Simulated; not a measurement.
The elements of this relaxed trial crystal are hidden behind letters.

```
lattice vectors (Å)
   2.9312   -4.4098    0.0000
   2.9312    4.4098    0.0000
   0.0000    0.0000    5.2147
fractional positions
X 0.5000 0.5000 0.5000
Z 0.5000 0.0000 0.5000
Z 0.0000 0.5000 0.5000
Z 0.5000 0.5000 0.0000
```

Method: DFT PBE, scalar-relativistic, plane waves, PAW. Settings of the last relaxation (4-atom cell): 420 eV, 10×10×10 k points, Gaussian smearing of 0.10 eV, no spin polarisation.

```
Space group                                 : Cmmm (No. 65)
Conventional cell                           : a = 5.862 Å, b = 8.820 Å, c = 5.215 Å
Volume per atom                             : 33.70 Å³
Density                                     : 4.04 g/cm³
Energy over the elements                    : −0.59 eV/atom
Gap on the 10×10×10 mesh of the 4-atom cell : 0 eV (a metal)
```

Energies are uncorrected and count from the elements' standard states at the same level.

**Question.** X is a d-block element of period 5 and Z is a p-block element of period 4. Which elements are they?

**Answer.** X = Zr, Z = Se, so the formula is ZrSe3. Density times volume gives a mean mass of 4.04 × 33.70/1.6605 = 82.0 u per atom, and this set has 82.0 u. Around Zr lie 6 Se at 2.61–2.65 Å; Se on a site of symmetry 2/m has 2 Zr at 2.65 Å and 2 Se at 2.93 Å; Se on a site of symmetry mmm is surrounded by 2 Zr at 2.61 Å. Other sets within the hints have nearly the same mass, so mass alone doesn't settle it; this one was computed.

The end has Amm2 (No. 38) at a tolerance of 0.01 Å; the cell shown is made exact in the group found at 0.05 Å. Symmetry constrained the relaxation, so the result can be a saddle point. Another cell of ZrSe3 relaxed alike, in P2_1/m (a cell as deposited in COD), lies 0.48 eV/atom lower, so this cell isn't the stable form at this level.

Wall-clock times, where recorded: PBE single point (2 runs, 4 atoms), 6.5 to 39 s each; PBE cell relaxation (3 runs, 4 to 8 atoms), 3.1 to 11 min each. They ran on one thread of AMD EPYC 7R43 (Zen 3). Launch command: `dft run input.yaml --threads 1 --pin off --max-ram 2560MiB --backend cpu --events-out ev --progress --plain --runs-dir out`. This isn't a like-for-like benchmark. The hosts were shared, and the program was a development build.
